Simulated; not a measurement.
# BN: a point defect seen from the nuclei (Mn on a B site), part 2 of 2

How do the nuclei near a point defect see it? The defect is Mn on a B site in BN (cell charge 0), first unrelaxed. The cell is a supercell built from a COD entry. Planned: a relaxation, then a check of grid.

DFT, PBE, plane-wave PAW, default files, scalar-relativistic, as far as a step names no other.

## 3. A check on settings: kpoints.mp_grid.grid = [2, 2, 2]

The COD entry's cell or inner coordinates are ideal or old and differ from later refinements, so a difference from it is no clean test against experiment.

Contents of input.yaml:

```yaml
crystal:
  lattice:
    - [7.4947200001, 0.0, 0.0]
    - [-3.74736, 6.4906179143, 0.0]
    - [0.0, 0.0, 6.6357]
  atoms:
    - { symbol: Mn, position: [0.1111111111, 0.2222222222, 0.4110187893], spin: 4.0 }
    - { symbol: B, position: [0.1118169828, 0.5577797634, 0.2375752209] }
    - { symbol: B, position: [0.1118169828, 0.8873705527, 0.2375752209] }
    - { symbol: B, position: [0.4459627806, 0.2215163506, 0.2375752209] }
    - { symbol: B, position: [0.4459627806, 0.5577797634, 0.2375752209] }
    - { symbol: B, position: [0.4444444444, 0.8888888889, 0.2179341317] }
    - { symbol: B, position: [0.77555357, 0.2215163506, 0.2375752209] }
    - { symbol: B, position: [0.7777777778, 0.5555555556, 0.2392924556] }
    - { symbol: B, position: [0.77555357, 0.8873705527, 0.2375752209] }
    - { symbol: B, position: [0.223770802, 0.1095625313, 0.7549528676] }
    - { symbol: B, position: [0.223770802, 0.447541604, 0.7549528676] }
    - { symbol: B, position: [0.2225473438, 0.7779403386, 0.7533683023] }
    - { symbol: B, position: [0.5553929948, 0.1107859895, 0.7533683023] }
    - { symbol: B, position: [0.5560207793, 0.4446770563, 0.7551475716] }
    - { symbol: B, position: [0.5553929948, 0.7779403386, 0.7533683023] }
    - { symbol: B, position: [0.8857917293, 0.1095625313, 0.7549528676] }
    - { symbol: B, position: [0.888656277, 0.4446770563, 0.7551475716] }
    - { symbol: B, position: [0.888656277, 0.777312554, 0.7551475716] }
    - { symbol: "N", position: [0.1111111111, 0.2222222222, 0.7446111428] }
    - { symbol: "N", position: [0.1109694921, 0.5557715198, 0.7548523981] }
    - { symbol: "N", position: [0.1109694921, 0.8885313056, 0.7548523981] }
    - { symbol: "N", position: [0.4448020277, 0.2223638412, 0.7548523981] }
    - { symbol: "N", position: [0.4448020277, 0.5557715198, 0.7548523981] }
    - { symbol: "N", position: [0.4444444444, 0.8888888889, 0.7487576853] }
    - { symbol: "N", position: [0.7775618135, 0.2223638412, 0.7548523981] }
    - { symbol: "N", position: [0.7777777778, 0.5555555556, 0.7538383929] }
    - { symbol: "N", position: [0.7775618135, 0.8885313056, 0.7548523981] }
    - { symbol: "N", position: [0.2301700261, 0.1031633072, 0.2600359854] }
    - { symbol: "N", position: [0.2301700261, 0.4603400523, 0.2600359854] }
    - { symbol: "N", position: [0.222458181, 0.7778957572, 0.2177716194] }
    - { symbol: "N", position: [0.5554375762, 0.1108751523, 0.2177716194] }
    - { symbol: "N", position: [0.556058426, 0.4446958796, 0.2414122165] }
    - { symbol: "N", position: [0.5554375762, 0.7778957572, 0.2177716194] }
    - { symbol: "N", position: [0.872993281, 0.1031633072, 0.2600359854] }
    - { symbol: "N", position: [0.8886374537, 0.4446958796, 0.2414122165] }
    - { symbol: "N", position: [0.8886374537, 0.7772749074, 0.2414122165] }
magnetization:
  spin_polarized: true
kpoints:
  mp_grid: { grid: [2, 2, 2] }
scf:
  occupations: { method: fermi_dirac, width: 0.01 }
hamiltonian:
  xc: pbe
  pseudopotentials: { kind: paw }
output:
  forces: true
  stress: true
  populations: true
  efg:
    quadrupole_moments_barn: { Mn: 0.33, B: 0.04059, "N": 0.02044 }
    contact_densities: true
```

Run with:

```sh
dft run input.yaml --threads 4 --pin off --max-ram 8192MiB --backend cpu --events-out ev --progress --plain --runs-dir out
```

Standard output:

```text
Warning: RAYON_NUM_THREADS=4 ignored (pool sized by the plan → 4); use --threads N
Engine: dft, x86_64-unknown-linux-gnu
Pseudopotentials: kind: paw
Pseudopotential: Mn, paw, valence charge 15, recommended cutoff 420 eV (normal), Mn.paw
Pseudopotential: B, paw, valence charge 3, recommended cutoff 420 eV (normal), B.paw
Pseudopotential: N, paw, valence charge 5, recommended cutoff 420 eV (normal), N.paw
Functional definition: PBE
  parameter kappa = 0.804
  parameter beta = 0.06672455060314922
  exchange = pbe_x(kappa = kappa, mu = beta*pi^2/3)
  correlation = pbe_c(beta = beta)
Crystal: 36 atoms, lattice volume = 322.796 Å³
Basis set: ecut = 420 eV, 6335 PW (Γ), exchange–correlation on 108×108×90 points (8 copies of the dense FFT grid, shifted against one another)
Bands: 116, of which v1, the nominal top of the filled ones, is band 78 counted from 1 (77 counted from 0)
Symmetry: 6 space group operations
Space group: P3m1 (ITA 156), of the structure as read, at distance tolerance 6.9e-5 Å
Magnetic group: BNS 156.49 (UNI 1279), of the structure as read, at distance tolerance 6.9e-5 Å
k-points: 4 of 8
Non-local potential: Mn, projectors of the file, l = 0: 3, l = 1: 2, l = 2: 3, l = 3: 1
Non-local potential: B, projectors of the file, l = 0: 2, l = 1: 2, l = 2: 1
Non-local potential: N, projectors of the file, l = 0: 2, l = 1: 2, l = 2: 1
PAW form: soft (Blöchl's): semilocal exchange-correlation on the pseudo side does not see the compensation charge
PAW one-centre angular grid: Mn, 590 points (default); XC on 64 Gauss nodes
PAW one-centre angular grid: B, 110 points (default); XC on 64 Gauss nodes
PAW one-centre angular grid: N, 110 points (default); XC on 64 Gauss nodes
Initial density: superposition of atomic densities (chi_scale 0.1, normalization cell, long waves kept (reshape's long-wave potential 0.33 eV rms))
Starting moments: Σ|m| = 4 μB on 1 of 36 sites
Initial wavefunctions: pseudopotential atomic-orbital guess
Functional: x = pbe(κ = 0.804, μ = 0.2195149727645171), c = pbe(β = 0.06672455060314922)
SCF iter   1: F=—  HF=-13524.681884 eV  |F-HF|=—  |Δ(HF+E_count)|=         —  Δρ=7.80e-2 (↑7.80e-2 ↓7.47e-2)  dr2=7.82e1  dr2_m=1.48e-1  M=4.002 μB ∫|m|=4.110 μB  β_m=0.30  ethr=3.10e-3  ⟨swp⟩=6.9  Hψ=4458  notcnv=0  defer=87
Mixer restart at iter 1: flushing history
preconditioner: auto → Kerker (q_TF=auto, 2.417 Å⁻¹)  [metal: Δε(μ)=0.021 eV  Ē_g=16.153 eV  σ=0.010 eV  W_gap=0.41  n_scr=70 (ndim 8)  ℏωp=25.1 eV  f_vac=0.000  D(μ)=14.23/eV (n_scr^D=130)]
spin=Collinear: Kerker preconditioning applied to the charge; magnetization (m = ρ↑ − ρ↓) channel mixes plain (no charge-response kernel on spin).
SCF iter   2: F=—  HF=-13512.047881 eV  |F-HF|=—  |Δ(HF+E_count)|=    1.26e1  Δρ=4.84e-2 (↑4.78e-2 ↓4.84e-2)  dr2=3.52e1  dr2_m=6.86e-2  M=4.000 μB ∫|m|=4.100 μB  β_m=0.53  ethr=3.10e-3  ⟨swp⟩=2.9  Hψ=1768  notcnv=0  defer=253
[... 1 line left out ...]
spin=Collinear: Resta preconditioning applied to the charge; magnetization (m = ρ↑ − ρ↓) channel mixes plain (no charge-response kernel on spin).
[... 8 lines left out ...]
SCF iter  11: F=—  HF=-13500.443879 eV  |F-HF|=—  |Δ(HF+E_count)|=   1.48e-6  Δρ=1.44e-5 (↑1.44e-5 ↓1.07e-5)  dr2=1.76e-6  dr2_m=1.81e-8  M=4.000 μB ∫|m|=4.139 μB  β_m=0.76  ethr=6.41e-9  ⟨swp⟩=2.0  Hψ=1308  notcnv=0  defer=250
SCF iter  12: F=—  HF=-13500.443880 eV  |F-HF|=—  |Δ(HF+E_count)|=   4.74e-7  Δρ=4.23e-6 (↑4.23e-6 ↓2.98e-6)  dr2=1.68e-7  dr2_m=4.39e-9  M=4.000 μB ∫|m|=4.139 μB  β_m=0.80  ethr=1.13e-9  ⟨swp⟩=2.0  Hψ=1532  notcnv=0  defer=250
SCF iter  13: F=-13500.443880 eV  HF=-13500.443880 eV  |F-HF|=3.48e-8  |Δ(HF+E_count)|=   1.19e-7  Δρ=2.08e-6 (↑2.08e-6 ↓1.69e-6)  dr2=4.91e-8  dr2_m=4.25e-10  M=4.000 μB ∫|m|=4.139 μB  ethr=6.41e-11  ⟨swp⟩=16.6  Hψ=6867  notcnv=0
SCF 1 converged in 13 iterations: F = -13500.443880 eV  dr2 = 4.91e-8
SCF converged after 13 iterations
Magnetization: 4.0000 μB (80.0000 up, 76.0000 down)
Absolute magnetization: 4.1426 μB (∫|ρ↑−ρ↓|, with the PAW one-centre terms)
Spin contamination: 0.0700 ħ² per cell (⟨S²⟩ above its minimum at these occupations)
Per-site moments (μB) at R_I (Å): [(2.82124941950657, 0.7597646919442443), (0.005778233052994266, 0.5819197154880704), (0.005778233052994385, 0.5819197154880704), (0.005778233052994284, 0.5819197154880705), (0.005778233052994227, 0.5819197154880705), (0.0028124922692022085, 0.5943417239632426), (0.005778233052994282, 0.5819197154880705), (0.002777152441788331, 0.593655289499042), (0.005778233052994217, 0.5819197154880705), (0.003487614785819649, 0.591826810378151), (0.0034876147858196663, 0.5918268103781513), (0.0011705976376014473, 0.594236863840848), (0.001170597637601386, 0.5942368638408477), (0.0004968248887762741, 0.5937385423742607), (0.001170597637601377, 0.5942368638408478), (0.0034876147858197253, 0.5918268103781508), (0.0004968248887762874, 0.5937385423742607), (0.0004968248887763275, 0.5937385423742608), (0.006627579729307685, 0.6039293704038583), (0.0030810479914681293, 0.5918268103781514), (0.003081047991468184, 0.591826810378151), (0.0030810479914681896, 0.5918268103781513), (0.0030810479914682256, 0.5918268103781513), (0.0037807154987373015, 0.5942368638408477), (0.0030810479914681814, 0.5918268103781517), (0.00042902700023491404, 0.5937385423742607), (0.0030810479914682273, 0.5918268103781508), (0.014811023178986136, 0.5819197154880704), (0.01481102317898619, 0.5819197154880704), (-0.001937096340714415, 0.5918246073432366), (-0.0019370963407143768, 0.5918246073432366), (0.008119743344821032, 0.593655289499042), (-0.0019370963407143841, 0.5918246073432364), (0.014811023178986159, 0.5819197154880705), (0.008119743344820993, 0.5936552894990423), (0.008119743344821021, 0.5936552894990426)]
Free energy (F): -13500.443880 eV
Harris-Foulkes:  -13500.443880 eV  (|F-HF|=3.48e-8)
Internal energy: -13500.439137 eV  (E = F + TS)
E sigma→0 (E₀):  -13500.441508 eV
Entropy (-TS):   -0.004743 eV (-0.132 meV/atom)
Fermi energy:    7.824541 eV
--- Per-component energies (eV) ---
[... 14 lines left out ...]
--- Forces (eV/Å), atoms counted from 1 ---
  atom   1  Mn     0.00000000     0.00000000    -0.01909158
  atom   2  B     -0.01660435    -0.00343790     0.00436569
  atom   3  B     -0.01127949    -0.01266084     0.00436569
  atom   4  B      0.00532486     0.01609874     0.00436569
  atom   5  B      0.01660435    -0.00343790     0.00436569
  atom   6  B     -0.00000000    -0.00000000    -0.00735122
[... 30 lines left out ...]
  max |Σ_I F_I| component: 1.43e-4 eV/Å
--- Stress (GPa, compression-positive) ---
       11.967963       0.000000      -0.000000
       -0.000000      11.967963      -0.000000
       -0.000000      -0.000000       3.780747
  P = ⅓ Tr σ = 9.2389 GPa (92.389 kbar)
--- PAW observables at the nuclei: V_zz in 10²¹ V/m², potentials from the cell's mean, atoms counted from 1 ---
  atom   1  Mn V_zz =    -3.038484   η = 0.0000   by run symmetry: allowed   C_q = -24.2452 MHz
            electrostatic potential = -3025.892149 V   contact ρ = 87798.366723 e/Å³   contact ρ_s (e/Å³): all electrons -2.276910, valence +4.810276
  atom   2  B  V_zz =    +2.782957   η = 0.0772   by run symmetry: allowed   C_q = +2.7314 MHz
            electrostatic potential = -323.477388 V   contact ρ = 486.969161 e/Å³   contact ρ_s (e/Å³): all electrons +0.070576, valence +0.075877
  atom   3  B  V_zz =    +2.782957   η = 0.0772   by run symmetry: allowed   C_q = +2.7314 MHz
            electrostatic potential = -323.477388 V   contact ρ = 486.969161 e/Å³   contact ρ_s (e/Å³): all electrons +0.070576, valence +0.075877
  atom   4  B  V_zz =    +2.782957   η = 0.0772   by run symmetry: allowed   C_q = +2.7314 MHz
            electrostatic potential = -323.477388 V   contact ρ = 486.969160 e/Å³   contact ρ_s (e/Å³): all electrons +0.070576, valence +0.075877
  atom   5  B  V_zz =    +2.782957   η = 0.0772   by run symmetry: allowed   C_q = +2.7314 MHz
            electrostatic potential = -323.477388 V   contact ρ = 486.969161 e/Å³   contact ρ_s (e/Å³): all electrons +0.070576, valence +0.075877
  atom   6  B  V_zz =    +2.770289   η = 0.0000   by run symmetry: allowed   C_q = +2.7189 MHz
            electrostatic potential = -323.318747 V   contact ρ = 486.907994 e/Å³   contact ρ_s (e/Å³): all electrons +0.012445, valence +0.017123
  atom   7  B  V_zz =    +2.782957   η = 0.0772   by run symmetry: allowed   C_q = +2.7314 MHz
            electrostatic potential = -323.477388 V   contact ρ = 486.969160 e/Å³   contact ρ_s (e/Å³): all electrons +0.070576, valence +0.075877
  atom   8  B  V_zz =    +2.785384   η = 0.0000   by run symmetry: allowed   C_q = +2.7337 MHz
            electrostatic potential = -323.312847 V   contact ρ = 486.915172 e/Å³   contact ρ_s (e/Å³): all electrons +0.007661, valence +0.012180
  atom   9  B  V_zz =    +2.782957   η = 0.0772   by run symmetry: allowed   C_q = +2.7314 MHz
            electrostatic potential = -323.477388 V   contact ρ = 486.969161 e/Å³   contact ρ_s (e/Å³): all electrons +0.070576, valence +0.075877
  atom  10  B  V_zz =    +2.722133   η = 0.2122   by run symmetry: allowed   C_q = +2.6717 MHz
            electrostatic potential = -322.413272 V   contact ρ = 486.857315 e/Å³   contact ρ_s (e/Å³): all electrons +0.013842, valence +0.019336
  atom  11  B  V_zz =    +2.722133   η = 0.2122   by run symmetry: allowed   C_q = +2.6717 MHz
            electrostatic potential = -322.413272 V   contact ρ = 486.857314 e/Å³   contact ρ_s (e/Å³): all electrons +0.013843, valence +0.019336
  atom  12  B  V_zz =    +2.816006   η = 0.0246   by run symmetry: allowed   C_q = +2.7638 MHz
            electrostatic potential = -322.650780 V   contact ρ = 486.884093 e/Å³   contact ρ_s (e/Å³): all electrons -0.000667, valence +0.001634
  atom  13  B  V_zz =    +2.816006   η = 0.0246   by run symmetry: allowed   C_q = +2.7638 MHz
            electrostatic potential = -322.650780 V   contact ρ = 486.884094 e/Å³   contact ρ_s (e/Å³): all electrons -0.000667, valence +0.001634
  atom  14  B  V_zz =    +2.832269   η = 0.0284   by run symmetry: allowed   C_q = +2.7798 MHz
            electrostatic potential = -322.611215 V   contact ρ = 486.882213 e/Å³   contact ρ_s (e/Å³): all electrons -0.000532, valence +0.000495
  atom  15  B  V_zz =    +2.816006   η = 0.0246   by run symmetry: allowed   C_q = +2.7638 MHz
            electrostatic potential = -322.650780 V   contact ρ = 486.884093 e/Å³   contact ρ_s (e/Å³): all electrons -0.000667, valence +0.001634
  atom  16  B  V_zz =    +2.722133   η = 0.2122   by run symmetry: allowed   C_q = +2.6717 MHz
            electrostatic potential = -322.413272 V   contact ρ = 486.857315 e/Å³   contact ρ_s (e/Å³): all electrons +0.013842, valence +0.019336
  atom  17  B  V_zz =    +2.832269   η = 0.0284   by run symmetry: allowed   C_q = +2.7798 MHz
            electrostatic potential = -322.611215 V   contact ρ = 486.882213 e/Å³   contact ρ_s (e/Å³): all electrons -0.000532, valence +0.000495
  atom  18  B  V_zz =    +2.832269   η = 0.0284   by run symmetry: allowed   C_q = +2.7798 MHz
            electrostatic potential = -322.611215 V   contact ρ = 486.882214 e/Å³   contact ρ_s (e/Å³): all electrons -0.000532, valence +0.000495
  atom  19  N  V_zz =    +0.614437   η = 0.0000   by run symmetry: allowed   C_q = +0.3037 MHz
            electrostatic potential = -511.723722 V   contact ρ = 1411.391619 e/Å³   contact ρ_s (e/Å³): all electrons +0.079725, valence +0.089210
  atom  20  N  V_zz =    -0.341084   η = 0.4226   by run symmetry: allowed   C_q = -0.1686 MHz
            electrostatic potential = -512.460396 V   contact ρ = 1411.210375 e/Å³   contact ρ_s (e/Å³): all electrons +0.006795, valence +0.012058
  atom  21  N  V_zz =    -0.341084   η = 0.4226   by run symmetry: allowed   C_q = -0.1686 MHz
            electrostatic potential = -512.460396 V   contact ρ = 1411.210375 e/Å³   contact ρ_s (e/Å³): all electrons +0.006795, valence +0.012058
  atom  22  N  V_zz =    -0.341084   η = 0.4226   by run symmetry: allowed   C_q = -0.1686 MHz
            electrostatic potential = -512.460396 V   contact ρ = 1411.210375 e/Å³   contact ρ_s (e/Å³): all electrons +0.006795, valence +0.012058
  atom  23  N  V_zz =    -0.341084   η = 0.4226   by run symmetry: allowed   C_q = -0.1686 MHz
            electrostatic potential = -512.460396 V   contact ρ = 1411.210375 e/Å³   contact ρ_s (e/Å³): all electrons +0.006795, valence +0.012058
  atom  24  N  V_zz =    -0.394062   η = 0.0000   by run symmetry: allowed   C_q = -0.1948 MHz
            electrostatic potential = -512.558389 V   contact ρ = 1411.182528 e/Å³   contact ρ_s (e/Å³): all electrons +0.003446, valence +0.010112
  atom  25  N  V_zz =    -0.341084   η = 0.4226   by run symmetry: allowed   C_q = -0.1686 MHz
            electrostatic potential = -512.460396 V   contact ρ = 1411.210375 e/Å³   contact ρ_s (e/Å³): all electrons +0.006795, valence +0.012058
  atom  26  N  V_zz =    -0.346491   η = 0.0000   by run symmetry: allowed   C_q = -0.1712 MHz
            electrostatic potential = -512.537003 V   contact ρ = 1411.177157 e/Å³   contact ρ_s (e/Å³): all electrons -0.000618, valence +0.000151
  atom  27  N  V_zz =    -0.341084   η = 0.4226   by run symmetry: allowed   C_q = -0.1686 MHz
            electrostatic potential = -512.460396 V   contact ρ = 1411.210375 e/Å³   contact ρ_s (e/Å³): all electrons +0.006795, valence +0.012058
  atom  28  N  V_zz =    -1.270013   η = 0.6299   by run symmetry: allowed   C_q = -0.6277 MHz
            electrostatic potential = -513.529750 V   contact ρ = 1412.581762 e/Å³   contact ρ_s (e/Å³): all electrons +0.062203, valence +0.089000
  atom  29  N  V_zz =    -1.270013   η = 0.6299   by run symmetry: allowed   C_q = -0.6277 MHz
            electrostatic potential = -513.529750 V   contact ρ = 1412.581762 e/Å³   contact ρ_s (e/Å³): all electrons +0.062203, valence +0.089000
  atom  30  N  V_zz =    +0.428626   η = 0.3729   by run symmetry: allowed   C_q = +0.2118 MHz
            electrostatic potential = -513.184275 V   contact ρ = 1411.520578 e/Å³   contact ρ_s (e/Å³): all electrons +0.079408, valence +0.073526
  atom  31  N  V_zz =    +0.428626   η = 0.3729   by run symmetry: allowed   C_q = +0.2118 MHz
            electrostatic potential = -513.184275 V   contact ρ = 1411.520579 e/Å³   contact ρ_s (e/Å³): all electrons +0.079408, valence +0.073526
  atom  32  N  V_zz =    -0.496667   η = 0.7193   by run symmetry: allowed   C_q = -0.2455 MHz
            electrostatic potential = -513.052633 V   contact ρ = 1411.297628 e/Å³   contact ρ_s (e/Å³): all electrons +0.042828, valence +0.056013
  atom  33  N  V_zz =    +0.428626   η = 0.3729   by run symmetry: allowed   C_q = +0.2118 MHz
            electrostatic potential = -513.184275 V   contact ρ = 1411.520578 e/Å³   contact ρ_s (e/Å³): all electrons +0.079408, valence +0.073526
  atom  34  N  V_zz =    -1.270013   η = 0.6299   by run symmetry: allowed   C_q = -0.6277 MHz
            electrostatic potential = -513.529750 V   contact ρ = 1412.581762 e/Å³   contact ρ_s (e/Å³): all electrons +0.062203, valence +0.089000
  atom  35  N  V_zz =    -0.496667   η = 0.7193   by run symmetry: allowed   C_q = -0.2455 MHz
            electrostatic potential = -513.052633 V   contact ρ = 1411.297628 e/Å³   contact ρ_s (e/Å³): all electrons +0.042828, valence +0.056013
  atom  36  N  V_zz =    -0.496667   η = 0.7193   by run symmetry: allowed   C_q = -0.2455 MHz
            electrostatic potential = -513.052633 V   contact ρ = 1411.297628 e/Å³   contact ρ_s (e/Å³): all electrons +0.042828, valence +0.056013
--- Band table (eV; the first three rows and the last of 8) ---
[... 4 lines left out ...]
--- Löwdin populations: 36 sites ---
  site symbol       q [e]    m [muB]
[... 36 lines left out ...]
  spilling = 0.007011 (of n_electrons = 156.000000)
```

It took 12 s on 4 threads of Intel Xeon Platinum 8375C at 2.90GHz (Ice Lake), shared host; peak memory 1.2 GiB.

At the end: no gap over 0.1 eV on the mesh, largest force 0.028 eV/Å, pressure 9.2 GPa, net moment 4.00 μB.

Against step 2 (V_zz in 10²¹ V/m²; 10 of 14 rows, with the four largest changes of size):

| site | atoms | V_zz, PBE relaxed | V_zz, new settings | η, PBE relaxed | η, new settings | m, PBE relaxed (μB) | m, new settings (μB) |
| --- | --- | --- | --- | --- | --- | --- | --- |
| Mn | 1 | -2.95 | -3.04 | 0.00 | 0.00 | 2.82 | 2.82 |
| N28 | 28, 29, 34 | -1.27 | -1.27 | 0.64 | 0.63 | 0.02 | 0.01 |
| N19 | 19 | 0.60 | 0.61 | 0.00 | 0.00 | 0.01 | 0.01 |
| B10 | 10, 11, 16 | 2.72 | 2.72 | 0.21 | 0.21 | 0.00 | 0.00 |
| B2 | 2, 3, 4, … | 2.79 | 2.78 | 0.08 | 0.08 | 0.01 | 0.01 |
| N32 | 32, 35, 36 | -0.50 | -0.50 | 0.72 | 0.72 | 0.01 | 0.01 |
| N20 | 20, 21, 22, … | -0.35 | -0.34 | 0.41 | 0.42 | 0.00 | 0.00 |
| B14 | 14, 17, 18 | 2.83 | 2.83 | 0.03 | 0.03 | 0.00 | 0.00 |
| N30 | 30, 31, 33 | 0.44 | 0.43 | 0.35 | 0.37 | 0.00 | 0.00 |
| N24 | 24 | -0.41 | -0.39 | 0.00 | 0.00 | 0.00 | 0.00 |

The sizes of the gradients above 0.15 moved by 0.4 % in the median, 3 % at the site that moves most (small gradients counted from 0.15; N24, -0.41 to -0.39). The free energy moved by -0.4 meV/atom. These settings are under the usual standard, though here the error is small.

## 4. Outcome

The summary covers parts 1 to 2.

| quantity | value |
| --- | --- |
| state (step 2) | no gap over 0.1 eV on the mesh, largest force 0.020 eV/Å, pressure 9.3 GPa, net moment 4.00 μB |
| V_zz by site, step 2 (10²¹ V/m²) | Mn -2.95, N28 -1.27, N19 0.60, B10 2.72, B2 2.79, N32 -0.50, N20 -0.35, B14 2.83, … |
| largest C_Q in size, step 2 | 23.5 MHz, ⁵⁵Mn at Mn |
| step 3 (kpoints.mp_grid.grid = [2, 2, 2]) against step 2 | 0.4 % in the median, 3 % at the site that moves most (small gradients counted from 0.15; N24, -0.41 to -0.39); coarse settings |

**Reading.** The largest gradient sits at Mn (4 N at 1.84–2.21 Å; also 3 N at 3.10 Å). The cell carries 4 unpaired electrons. The relaxation kept the symmetry P3m1, so a distorted place of lower energy may have been missed. With states at the Fermi level, this mesh doesn't settle the gradients near the defect. The defect repeats with the cell of 36 atoms, so it feels its images: sites between two images don't show the values beside a lone defect, and zeros or small values of η there can come from the images' arrangement. B and N carry a gradient in the pure host already, so the values there aren't the defect's effect alone. The centre was started off its lattice site, so that it could distort. The defect cell has no gap above 0.1 eV on its mesh, so the values hang on the smearing and the k-mesh. The cell keeps the host's lattice, where the PBE pressure is 9 GPa.
